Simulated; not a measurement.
**TiS: the effect of target pressure**

Crystal: TiS.

```
Ti S
1.0
     3.26717    0.00000    0.00000
    -1.63359    2.82945    0.00000
     0.00000    0.00000    3.21706
Ti S
1 1
Cartesian
  1.6336 0.9432 0.0000
  0.0000 0.0000 1.6085
```

The cell comes from a database or a generator and needn't be the stable form of this composition.

Alike in all runs:

| Item | Value |
| --- | --- |
| Program | unnamed code |
| Task | relaxation of cell and atoms |
| Functional | PBEsol |
| Potentials or basis | built-in PAW |
| Cutoff | 420 eV (not typed: the program's choice for these potentials) |
| k mesh | 9 × 9 × 8 |
| Occupations | fermi-dirac, width 0.05 eV |
| Spin | no spin polarisation |

Each run relaxes the cell or the atoms first.

```tsv
target pressure	target pressure	relaxed volume (Å³/atom)
0 GPa	-	14.31
2 GPa	2 GPa	14.14
5 GPa	5 GPa	?
10 GPa	10 GPa	13.52
20 GPa	20 GPa	12.90
30 GPa	30 GPa	12.40
```

Question: What does the run with target pressure 5 GPa give?

Answer: Relaxed volume 13.89 Å³/atom.

Worked out: In Murnaghan's law V^(-B') rises as a straight line in P. The other rows fit best with B' = 3.8, V0 = 14.31 Å³/atom and B0 = 157 GPa, which gives 13.89 Å³/atom at 5 GPa, against the run's 13.89.

Caveats: the plane-wave basis is chosen anew once the cell has moved, so the energies of steps on either side of that aren't comparable; the PAW data sets come from PBE, with cores solved anew for the run's functional, which leaves a small shift of forces and pressure; the volume moved by over 15 % (some runs).

Runs at the PBE level aren't shown here.

Cost: 6 timed runs behind this (PBEsol cell relaxation; inputs of 2 atoms) took 5.5 to 6.9 s of wall time each (median 5.9 s), on 2 threads of Arm Neoverse V2. Launch command: `dft run input.yaml --threads 2 --pin off --max-ram 5632MiB --backend cpu --events-out ev --progress --plain --runs-dir out`. The hosts were shared, and the program was a development build.
